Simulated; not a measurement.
The system is CuO.

```
CELL_PARAMETERS angstrom
0.00000 2.11656 2.11656
2.11656 0.00000 2.11656
2.11656 2.11656 0.00000
ATOMIC_POSITIONS crystal
Cu 0.02950 0.02810 0.90803
O 0.47050 0.47190 0.59197
```

The cell comes from a database or a generator and needn't be the stable form of this composition.

Base run:

```yaml
Program: an electronic-structure code
Functional: PBE
Potentials_or_basis: built-in PAW
Cutoff: 350 eV
Density_cutoff: 1400 eV
k_mesh: 11 × 11 × 11
Occupations: fermi-dirac, width 0.05 eV
Spin: no spin polarisation
```

Its results: band gap on the k mesh none (metal or under the smearing width); pressure 18.3 GPa; largest force 0.929 eV/Å.

The run is repeated on the same cell with these changes: cutoff from 350 eV to 250 eV; density cutoff from 1400 eV to 1000 eV. What comes out?

Band gap on the k mesh none (metal or under the smearing width); pressure 20.7 GPa; largest force 1.164 eV/Å.

Caveats: so large a pressure means that the cell lies far from this level's equilibrium, or that cutoff or potentials fall short; an odd number of electrons without spin polarisation forces a metal; a magnetic or distorted state may lie lower; the run has no spin polarisation; semilocal functionals often make such compounds metallic where correlation or magnetic order opens a gap, which also shifts bond lengths; the cutoff lies under the one recommended for these potentials; the pressure holds a Pulay correction of +8.0 GPa for the finite cutoff (some runs).

Run times: of two timed runs behind this (PBE single point; inputs of 2 atoms), the shorter needed 5.5 s of wall time and the longer 10 s, on 2 threads of Arm Neoverse V1 or Arm Neoverse V2. Launch command: `dft run input.yaml --threads 2 --pin off --max-ram 5632MiB --backend cpu --events-out ev --progress --plain --runs-dir out`. The hosts were shared, so the times are rough. The program was a development build.
